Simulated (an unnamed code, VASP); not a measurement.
VO2 in VASP and in the unnamed code

```
V O
1.0
     2.93298    0.00000    0.00000
     1.13605    7.27144    0.00000
     1.28528   -0.00142    7.30289
V O
4 8
Cartesian
  2.5254 5.9537 3.5158
  4.0661 3.7692 5.9845
  1.2882 3.5008 1.3184
  2.8289 1.3164 3.7871
  2.5666 4.6100 6.9098
  3.9624 6.8791 2.6753
  2.7877 2.6600 0.3931
  1.3919 0.3909 4.6276
  1.2069 2.1534 2.7788
  2.6041 4.5153 2.1449
  2.7503 2.7547 5.1580
  4.1474 5.1166 4.5241
```

The cell comes from a database or a generator and needn't be the stable form of this composition.

Alike in both runs: task single point; functional PBE; k mesh 9 × 4 × 4; occupations gaussian, width 0.011 eV; collinear spin, ferromagnetic start.

```csv
,VASP,unnamed code
version,VASP 6.6.1,unnamed code
potentials or method,"VASP PAW PBE potentials, release 64 (V_sv, O)",unnamed-code PAW
plane-wave cutoff (eV),520,420
valence electrons in the cell,100,100
```

```tsv
	VASP	unnamed code	unnamed code less VASP
gap on the k mesh at the Fermi level (eV)	none	none	-
pressure (GPa)	-6.3	-7.0	-0.70
largest component of the traceless stress (GPa)	3.17	3.02	-0.142
rms of the force components (eV/Å)	0.326	0.332	+0.0061
net moment per atom (μB)	0.33	0.33	0.000
size of the moment on the site where the two differ most (μB)	1.07	0.83	-0.240
```

Site moments also hang on the region over which each program counts them. Atom by atom the forces differ by 0.032 eV/Å (rms over components). A gap of «none» marks a metal or a gap that the smearing closes. With one functional, cell and mesh, what is left measures potentials, basis and numerics.

Caveats: semilocal functionals often make such compounds metallic where correlation or magnetic order opens a gap, which also shifts bond lengths; the pressure holds a Pulay correction of +0.6 GPa for the finite cutoff (unnamed code). With open d or f shells a metallic result of PBE can be an artefact of self-interaction; +U or a hybrid may open a gap.

Run times:

|  | VASP | unnamed code |
| --- | --- | --- |
| wall time | not given | 82 s |
| run on | 1 core | 4 threads |
| processor | Intel Xeon Platinum 8375C (Ice Lake) | Intel Xeon at 2.5 GHz (Skylake/Cascade Lake) |
| launch command | `mpirun -np 1 vasp_std > vasp.out` | `dft run input.yaml --threads 4 --pin off --max-ram 11264MiB --backend cpu --events-out ev --progress --plain --runs-dir out` |

Each time is that of a single run on a host shared with other jobs, which can slow it. A run may also have computed things that aren't shown. The unnamed code was a development build.
